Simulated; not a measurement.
**TaSeS: equation of state with r2SCAN**

TaSeS:

```xyz
3
Lattice="3.4333 0.0000 0.0000 -1.7167 2.9733 0.0000 0.0000 0.0000 6.3999" Properties=species:S:1:pos:R:3 pbc="T T T"
Ta    0.0000    0.0000    0.0678
Se    1.7167    0.9911    4.7610
S     0.0000    1.9822    1.5712
```

The cell comes from a database or a generator and needn't be the stable form of this composition.

* Program: an electronic-structure code
* Task: equation of state
* Functional: r2SCAN
* Potentials or basis: all-electron LAPW, scalar-relativistic
* Basis error allowed: 0.002 eV/atom
* k mesh: 9 × 9 × 4
* Occupations: fermi-dirac, width 0.05 eV
* Spin: no spin polarisation

```
Equilibrium volume                        : 21.45 Å³/atom
Bulk modulus at fixed shape and positions : 119 GPa
Pressure derivative of the bulk modulus   : 4.1
```

Energy against volume, from the lowest point:
```
volume (Å³/atom)  energy (meV/atom)
          20.471              17.63
          20.907               5.06
          21.342               0.00
          21.778               1.69
          22.213               9.46
          22.649              22.72
          23.085              40.91
```

All runs of the series together: 3 min on 2 threads of Arm Neoverse V2, with other jobs on the host.

Caveat: the cell was scaled at fixed shape and fractional positions, which overstates the stiffness of a crystal with free parameters, most of all of layers and chains. Spin-orbit coupling is left out, which matters for the levels of Ta.
